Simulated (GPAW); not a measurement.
# TiRu (Pm-3m) in GPAW: single point with PBE

Aim: the single point of TiRu with PBE.

All numbers are computed with GPAW 26.7.0; they aren't measurements. Logs are shortened: lines on timing, memory, paths and dates and some standing lists are left out, and cuts for length are marked. The log counts tension as positive stress, the text compression.

### 1 The structure

It takes space group Pm-3m (No. 221, cubic). Conventional cell: a = 3.067 Å, b = 3.067 Å, c = 3.067 Å, α = 90.00°, β = 90.00°, γ = 90.00°. Ru (site symmetry m-3m) has 8 Ti at 2.66 Å as nearest neighbours. Ti (site symmetry m-3m) has 8 Ru at 2.66 Å as nearest neighbours.

### 2 Single point, PBE

TiRu.cif

```cif
data_TiRu
_cell_length_a 3.06700000
_cell_length_b 3.06700000
_cell_length_c 3.06700000
_cell_angle_alpha 90.00000000
_cell_angle_beta 90.00000000
_cell_angle_gamma 90.00000000
_space_group_name_H-M_alt 'P1'
_space_group_name_Hall 'P 1'
_space_group_IT_number 1
loop_
_space_group_symop_operation_xyz
'x,y,z'
loop_
_atom_site_label
_atom_site_type_symbol
_atom_site_symmetry_multiplicity
_atom_site_Wyckoff_symbol
_atom_site_fract_x
_atom_site_fract_y
_atom_site_fract_z
_atom_site_occupancy
Ru1 Ru 1 a 0.0000000000 0.0000000000 0.0000000000 1
Ti1 Ti 1 a 0.5000000000 0.5000000000 0.5000000000 1
```

Potentials or basis: GPAW PAW data sets (gpaw-data 1.2.1), pw.

On the command line:

```sh
OMP_NUM_THREADS=1 gpaw run TiRu.cif -p 'mode=PW(600),xc=PBE,kpts={size:(9,9,9),gamma:True},occupations={name:fermi-dirac,width:0.05},nbands=27,convergence={density:1e-05,energy:1e-05},maxiter=150,txt=gpaw.txt' --properties efs -w gs.gpw
```

Log:

```text
__  _  _
 | _ |_)|_||  |
 |__||  | ||/\| - 26.7.0

Input parameters:
  mode=PW(ecut=600.0),
  convergence={'density': 1e-05, 'energy': 1e-05},
  kpts=MonkhorstPack(size=[9, 9, 9], gamma=True),
  maxiter=150,
  nbands=27,
  occupations=Occupations(name='fermi-dirac', width=0.05),
  xc=XC(name='PBE')

Diagonalizing LCAO Hamiltonian
Converting LCAO to pw mode
   .-------.
  /|       |
 * |       |
 | |  Ti   |
 | .-------.
 |/       /
 Ru------*

Atoms  # Å, Bohr magnetons
|   | symbol |        x |        y |        z |    initial magnetic moments |
|---|--------|----------|----------|----------|-----------------------------|
| 0 |     Ru | 0.000000 | 0.000000 | 0.000000 | ( 0.0000,  0.0000,  0.0000) |
| 1 |     Ti | 1.533500 | 1.533500 | 1.533500 | ( 0.0000,  0.0000,  0.0000) |

Unit cell  # Å
| periodic |        x |        y |        z |  lengths |    angles |
|----------|----------|----------|----------|----------|-----------|
|      yes | 3.067000 | 0.000000 | 0.000000 | 3.067000 | 90.000000 |
|      yes | 0.000000 | 3.067000 | 0.000000 | 3.067000 | 90.000000 |
|      yes | 0.000000 | 0.000000 | 3.067000 | 3.067000 | 90.000000 |

Number of symmetries: 48
Symmetry operations  # r_c * U_cc + t_c -> r_c
|    | kind |            matrix            |
|----|------|------------------------------|
|  0 |  E   |  1, 0, 0,  0, 1, 0,  0, 0, 1 |
|  1 |  σ   |  1, 0, 0,  0, 1, 0,  0, 0,-1 |
|  2 |  σ   |  1, 0, 0,  0, 0, 1,  0, 1, 0 |
|  3 |  C4  |  1, 0, 0,  0, 0, 1,  0,-1, 0 |
|  4 |  C4  |  1, 0, 0,  0, 0,-1,  0, 1, 0 |
|  5 |  σ   |  1, 0, 0,  0, 0,-1,  0,-1, 0 |
|  6 |  σ   |  1, 0, 0,  0,-1, 0,  0, 0, 1 |
|  7 |  C2  |  1, 0, 0,  0,-1, 0,  0, 0,-1 |
|  8 |  σ   |  0, 1, 0,  1, 0, 0,  0, 0, 1 |
|  9 |  C2  |  0, 1, 0,  1, 0, 0,  0, 0,-1 |
| 10 |  C3  |  0, 1, 0,  0, 0, 1,  1, 0, 0 |
| 11 |  S6  |  0, 1, 0,  0, 0, 1, -1, 0, 0 |
| 12 |  S6  |  0, 1, 0,  0, 0,-1,  1, 0, 0 |
| 13 |  C3  |  0, 1, 0,  0, 0,-1, -1, 0, 0 |
| 14 |  C4  |  0, 1, 0, -1, 0, 0,  0, 0, 1 |
| 15 |  S4  |  0, 1, 0, -1, 0, 0,  0, 0,-1 |
| 16 |  C3  |  0, 0, 1,  1, 0, 0,  0, 1, 0 |
| 17 |  S6  |  0, 0, 1,  1, 0, 0,  0,-1, 0 |
| 18 |  σ   |  0, 0, 1,  0, 1, 0,  1, 0, 0 |
| 19 |  C4  |  0, 0, 1,  0, 1, 0, -1, 0, 0 |
| 20 |  C2  |  0, 0, 1,  0,-1, 0,  1, 0, 0 |
| 21 |  S4  |  0, 0, 1,  0,-1, 0, -1, 0, 0 |
| 22 |  S6  |  0, 0, 1, -1, 0, 0,  0, 1, 0 |
| 23 |  C3  |  0, 0, 1, -1, 0, 0,  0,-1, 0 |
| 24 |  S6  |  0, 0,-1,  1, 0, 0,  0, 1, 0 |
| 25 |  C3  |  0, 0,-1,  1, 0, 0,  0,-1, 0 |
| 26 |  C4  |  0, 0,-1,  0, 1, 0,  1, 0, 0 |
| 27 |  σ   |  0, 0,-1,  0, 1, 0, -1, 0, 0 |
| 28 |  S4  |  0, 0,-1,  0,-1, 0,  1, 0, 0 |
| 29 |  C2  |  0, 0,-1,  0,-1, 0, -1, 0, 0 |
| 30 |  C3  |  0, 0,-1, -1, 0, 0,  0, 1, 0 |
| 31 |  S6  |  0, 0,-1, -1, 0, 0,  0,-1, 0 |
| 32 |  C4  |  0,-1, 0,  1, 0, 0,  0, 0, 1 |
| 33 |  S4  |  0,-1, 0,  1, 0, 0,  0, 0,-1 |
| 34 |  S6  |  0,-1, 0,  0, 0, 1,  1, 0, 0 |
| 35 |  C3  |  0,-1, 0,  0, 0, 1, -1, 0, 0 |
| 36 |  C3  |  0,-1, 0,  0, 0,-1,  1, 0, 0 |
| 37 |  S6  |  0,-1, 0,  0, 0,-1, -1, 0, 0 |
| 38 |  σ   |  0,-1, 0, -1, 0, 0,  0, 0, 1 |
| 39 |  C2  |  0,-1, 0, -1, 0, 0,  0, 0,-1 |
| 40 |  σ   | -1, 0, 0,  0, 1, 0,  0, 0, 1 |
| 41 |  C2  | -1, 0, 0,  0, 1, 0,  0, 0,-1 |
| 42 |  C2  | -1, 0, 0,  0, 0, 1,  0, 1, 0 |
| 43 |  S4  | -1, 0, 0,  0, 0, 1,  0,-1, 0 |
| 44 |  S4  | -1, 0, 0,  0, 0,-1,  0, 1, 0 |
| 45 |  C2  | -1, 0, 0,  0, 0,-1,  0,-1, 0 |
| 46 |  C2  | -1, 0, 0,  0,-1, 0,  0, 0, 1 |
| 47 |  i   | -1, 0, 0,  0,-1, 0,  0, 0,-1 |

BZ-sampling:
  Number of BZ points: 729
  Number of IBZ points: 35

  Monkhorst-Pack size: [9, 9, 9]
  Monkhorst-Pack shift: [0, 0, 0]

K-points  # in reciprocal-cell coordinates
|     |                                coordinates |     weight |
|-----|--------------------------------------------|------------|
|   0 | (  0.00000000,   0.00000000,   0.00000000) | 0.00137174 |
|   1 | (  0.11111111,   0.00000000,   0.00000000) | 0.00823045 |
|   2 | (  0.11111111,   0.11111111,   0.00000000) | 0.01646091 |
|   3 | (  0.11111111,   0.11111111,   0.11111111) | 0.01097394 |
|   4 | (  0.22222222,   0.00000000,   0.00000000) | 0.00823045 |
|   5 | (  0.22222222,   0.11111111,   0.00000000) | 0.03292181 |
|   6 | (  0.22222222,   0.11111111,   0.11111111) | 0.03292181 |
|   7 | (  0.22222222,   0.22222222,   0.00000000) | 0.01646091 |
|   8 | (  0.22222222,   0.22222222,   0.11111111) | 0.03292181 |
|   9 | (  0.22222222,   0.22222222,   0.22222222) | 0.01097394 |
| ... |                                            |            |
|  34 | (  0.44444444,   0.44444444,   0.44444444) | 0.01097394 |

Plane wave coefficients: 977
Cutoff: 600.0 eV

Spin-components: 1 (collinear spins)
Bands:           27
Projectors:      12
Spin-degeneracy: 2
Datatype:        complex128

Density:
  Valence electrons: 28.0
  Components: 1
  Grid points: [18 18 18]
  Charge: 0.0  # |e|

Potential:
  Grid points: [18 18 18]

species:
  Ru:
    name:    Ruthenium
    Z:       44.0
    valence: 16
    core:    28
    charge:  0.0  # [|e|]
    compensation charges:
      type: gauss
      rc: 0.39  # [Å]
      lmax: 2
    cutoffs:
      filter: 2.16  # [Å]
      core: 1.30  # [Å]
    projectors
    | kind |    occ | energy [eV] | rcut [Å] |
    |------|--------|-------------|----------|
    |   4s |  2.000 |     -76.316 |    1.281 |
    |   5s |  1.000 |      -4.236 |    1.281 |
    |   4p |  6.000 |     -46.423 |    1.286 |
    |   5p |  0.000 |      -0.913 |    1.286 |
    |   4d |  7.000 |      -5.203 |    1.254 |
    |    d |        |      22.008 |    1.254 |

    Using partial waves for Ru as LCAO basis

  Ti:
    name:    Titanium
    Z:       22.0
    valence: 12
    core:    10
    charge:  0.0  # [|e|]
    compensation charges:
      type: gauss
      rc: 0.38  # [Å]
      lmax: 2
    cutoffs:
      filter: 2.23  # [Å]
      core: 1.02  # [Å]
    projectors
    | kind |    occ | energy [eV] | rcut [Å] |
    |------|--------|-------------|----------|
    |   3s |  2.000 |     -62.623 |    1.270 |
    |   4s |  2.000 |      -4.466 |    1.270 |
    |   3p |  6.000 |     -38.862 |    1.058 |
    |   4p |  0.000 |      -1.466 |    1.058 |
    |   3d |  2.000 |      -4.258 |    1.058 |
    |    d |        |      22.953 |    1.058 |

    Using partial waves for Ti as LCAO basis

Reference energy: -146469.139265  # eV

eigensolver:
  PPCG
  Converge bands: occupied
  niter=2

density mixing:
  MSR1-Mixer
  Pratt-step length: 0.05
  Maximum mixing coefficient: 0.75
  Old densities: 10
  SVD Regularization: 0.005
  Good broyden scale: 1.0
  Trust region scale: 1.0
  Backstep threshold: 4.0
  History deletion threshold: 6.0
  Fourier metric: weight=20.0, sigma=0.015

occupation numbers:
  Fermi-Dirac:
    width: 0.0500  # eV

poisson solver:
  ecut: 4800.0  # eV

xc functional:
  name: PBE with 2 nearest neighbor stencil

convergence criteria:
- Maximum integral of absolute [dens]ity change: 1e-05 electrons / valence electron
- Maximum [total energy] change in last 3 cyles: 1e-05 eV / valence electron
- Maximum integral of absolute [eigenst]ate change: 4e-08 eV^2 / valence electron
maximum number of iterations: 150

SCF iterations
|iter     | |      energy | eigst |  dens |
|---------|-|-------------|-------|-------|
|iter:   1| |  -19.158471 | +0.13 |       |
|iter:   2| |  -18.586390 | -2.42 | -1.05 |
|iter:   3| |  -17.786299 | -1.96 | -1.13 |
|iter:   4| |  -17.595590 | -2.17 | -1.44 |
|iter:   5| |  -17.596866 | -4.13 | -2.03 |
|iter:   6| |  -17.598156 | -3.68 | -2.22 |
|iter:   7| |  -17.598184 | -5.94 | -3.56 |
|iter:   8| |  -17.598183c| -6.83 | -3.77 |
|iter:   9| |  -17.598185c| -8.05c| -4.47 |
|iter:  10| |  -17.598185c| -8.97c| -5.36c|

Converged in 10 steps
Energy contributions relative to reference atoms: (reference = -146469.139265)

Energy contributions:
  Kinetic:           5.098432
  Coulomb:          -9.121723
  Zero:             -0.077171
  External:          0.000000
  Xc:              -13.496372
  Entropy:          -0.002702
  Spinorbit:         0.000000
  ----------------------------
  Free energy:     -17.599535
  Extrapolated:    -17.598185

dipole moment: (-10.700486, -10.700486, -10.700486)  # |e|*Ang

Fermi level: 11.588
Eigenvalues  # (at kpt = [0.000, 0.000, 0.000])
| band index |      eig [eV] | occ [0-2] |
|------------|---------------|-----------|
|          0 |       -61.022 |     2.000 |
|        ... |               |           |
|          6 |       -21.652 |     2.000 |
|          7 |       -21.652 |     2.000 |
|          8 |         4.454 |     2.000 |
|          9 |         6.718 |     2.000 |
|         10 |         6.718 |     2.000 |
|         11 |        10.153 |     2.000 |
[... 8 lines left out ...]
|         20 |        21.046 |     0.000 |
|         21 |        21.046 |     0.000 |
|        ... |               |           |
|         26 |        29.608 |     0.000 |

No gap
No difference between direct/indirect transitions

Forces  # eV/Ang
|       x |       y |       z |
|---------|---------|---------|
| 0.00000 | 0.00000 | 0.00000 |  # Ru   0
| 0.00000 | 0.00000 | 0.00000 |  # Ti   1

Stress tensor  # eV/Ang^3
|         x |         y |         z |
|-----------|-----------|-----------|
| -0.019303 | -0.000000 |  0.000000 |
| -0.000000 | -0.019303 |  0.000000 |
|  0.000000 |  0.000000 | -0.019303 |

# Writing to gs.gpw (mode='')
```

It took 33 s on 1 thread of Arm Neoverse N1, shared host; peak memory 0.16 GiB.

Results:

```
Free energy            : -17.5995 eV
Pressure               : 3.1 GPa
Band gap on the k mesh : none (metal or under the smearing width)
```

### 3 The reference run

An earlier run on the cell as given: functional PBE; potentials or basis GPAW PAW data sets (gpaw-data 1.2.1); cutoff 600 eV; basis pw; k mesh 9 × 9 × 9; occupations fermi-dirac, width 0.05 eV; no spin polarisation.

* Pressure: 3.1 GPa
* Band gap on the k mesh: none (metal or under the smearing width)
